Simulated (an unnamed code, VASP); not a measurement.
**One calculation of HfS, two programs**

The input INCAR:

```
PREC     = Accurate       # precision mode
ENCUT    = 520            # plane-wave cutoff, eV
EDIFF    = 1E-7           # SCF threshold, eV
ISMEAR   = 1              # smearing method
SIGMA    = 0.2            # smearing width, eV
LREAL    = F              # projectors in reciprocal space
LASPH    = T              # aspherical terms in the spheres
NELM     = 100            # most SCF steps
ALGO     = Fast           # electronic algorithm
ISIF     = 2              # what is computed and relaxed
LWAVE    = F              # write WAVECAR
LCHARG   = F              # write CHGCAR
LDIPOL   = T            
IDIPOL   = 3            
DIPOL    = 0.5 0.5 0.500
GGA      = PS             # functional
NBANDS   = 24             # bands
```

File KPOINTS:

```
Automatic mesh
0
Gamma
  9 9 1
```

The input POSCAR:

```
HfS
1.0
    3.5922573106      0.0000000000      0.0000000000
   -1.7961286553      3.1109860879      0.0000000000
    0.0000000000      0.0000000000     20.9463243232
Hf S
2 2
Direct
    0.0000000000      0.0000000000      0.3580580480
    0.0000000000      0.0000000000      0.6419419520
    0.3333333333      0.6666666667      0.4272683953
    0.6666666667      0.3333333333      0.5727316047
```

Input for the unnamed code:

```yaml
crystal:
  lattice:
    - [3.5922573106, 0.0, 0.0]
    - [-1.7961286553, 3.1109860879, 0.0]
    - [0.0, 0.0, 20.9463243232]
  atoms:
    - { symbol: Hf, position: [0.0, 0.0, 0.358058048] }
    - { symbol: S, position: [0.3333333333, 0.6666666667, 0.4272683953] }
    - { symbol: S, position: [0.6666666667, 0.3333333333, 0.5727316047] }
    - { symbol: Hf, position: [0.0, 0.0, 0.641941952] }
basis:
  ecutwfc: 420
kpoints:
  mp_grid: { grid: [9, 9, 1] }
hamiltonian:
  xc: pbesol
scf:
  occupations: { method: methfessel_paxton, width: 0.2 }
output:
  forces: true
  stress: true
  eigenvalues: true
efield:
  axis: 3
  dipole_correction: true
  ramp_width: 0.04
```

Alike in both runs: task single point; functional PBEsol; k mesh 9 × 9 × 1; occupations methfessel-paxton of order 1, width 0.2 eV; no spin polarisation.

|  | VASP | unnamed code |
| --- | --- | --- |
| version | VASP 6.6.1 | unnamed code |
| potentials or method | VASP PAW PBE potentials, release 64 (Hf_pv, S) | scalar-relativistic, plane waves, PAW |
| plane-wave cutoff (eV) | 520 | 420 |
| valence electrons in the cell | 32 | 64 |

```csv
,VASP,unnamed code,unnamed code less VASP
gap on the k mesh at the Fermi level (eV),none,none,-
rms of the force components (eV/Å),0.726,0.698,-0.0279
```

A gap of «none» marks a metal or a gap that the smearing closes. The functional is the same, so the differences come from potentials, cutoffs and numerics. The two sets of potentials don't hold the same shells in valence.

Caveats: the PAW data sets were made with another functional, which shifts forces and pressure a little (VASP). The runs have no spin-orbit coupling, so splittings on Hf are missing.

Run times:

- unnamed code: 9.7 s of wall time on 1 thread of an Arm Neoverse V2, started by `dft run input.yaml --threads 1 --pin off --max-ram 2560MiB --backend cpu --events-out ev --progress --plain --runs-dir out`.

Each time is that of a single run on a host shared with other jobs, which can slow it. A run may also have computed things that aren't shown. The unnamed code was a development build.
